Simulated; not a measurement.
**In3Se (Pm-3m), a vibration from a frozen displacement**

The calculation used DFT PBE+D3(BJ), scalar-relativistic, plane waves, PAW. Cutoff 420 eV, Γ-centred 10×10×10 k-points, Gaussian smearing of 0.15 eV. No spin polarisation. Energies are free energies at this smearing, counted from the undisturbed cell; pressure is positive in compression.

The starting cell (relaxed at this level; it needn't be the usual structure):

```
In Se
1.0
     4.70090    0.00000    0.00000
     0.00000    4.70090    0.00000
     0.00000    0.00000    4.70090
In Se
3 1
Direct
  0.00000 0.50000 0.50000
  0.50000 0.00000 0.50000
  0.50000 0.50000 0.00000
  0.00000 0.00000 0.00000
```

Every Se atom is moved by x along the Cartesian unit vector (0.707, -0.707, 0.000); the cell and all other atoms stay fixed. The cell's volume is 103.88 Å³; the moved atoms weigh 78.971 u together and the others 344.454 u. Some rows repeat others by symmetry and weren't run.

```
  x (Å)  ΔE (meV/cell) total force on the moved atoms along the move (eV/Å) pressure (GPa)
-0.5000          63.03                                                0.4064          1.2780
-0.4375          41.50                                                0.2881          0.9697
-0.3750          26.41                                                0.1993          0.7128
-0.3125          16.10                                                0.1344          0.5015
-0.2500           9.22                                                0.0885          0.3318
-0.1250           1.98                                                0.0334          0.1092
 0.0000           0.00                                                0.0000          0.0360
 0.1250           1.98                                               -0.0334          0.1092
 0.2500           9.22                                               -0.0885          0.3318
 0.3125          16.10                                               -0.1344          0.5015
 0.3750          26.41                                               -0.1993          0.7128
 0.4375          41.50                                               -0.2881          0.9697
 0.5000          63.03                                               -0.4064          1.2780
```

Q: What frequency belongs to this motion?

A: The force constant is k = −dF/dx = 0.267 eV/Å², from the parabola through x = -0.1250, 0 and 0.1250. In every cell the moved atoms swing against the rest, so the mass is μ = m₁m₂/(m₁ + m₂) = 64.242 u, and ν̃ = 521.5 cm⁻¹ × √(|k|/μ) = 34 cm⁻¹. The pattern needn't be a normal mode: ν̃² is then a weighted mean of the squared nonzero frequencies at the zone centre of this cell, so it lies between the lowest and the highest of them.

Q: How far does the harmonic law reach?

A: At x = -0.500 Å, kx²/2 = 33.38 meV against the computed 63.03 meV (+88.8 %): the well stiffens in this direction at large amplitude.

In a metal these slopes depend on the k mesh and the smearing.

Run times: 7 of the runs behind this (PBE+D3(BJ) single point; inputs of 4 atoms) took 8.3 to 63 s of wall time each (median 47 s), on one thread of Arm Neoverse V2. Launch command: `dft run input.yaml --threads 1 --pin off --max-ram 2560MiB --backend cpu --events-out ev --progress --plain --runs-dir out`. The hosts were shared, and the program was a development build.
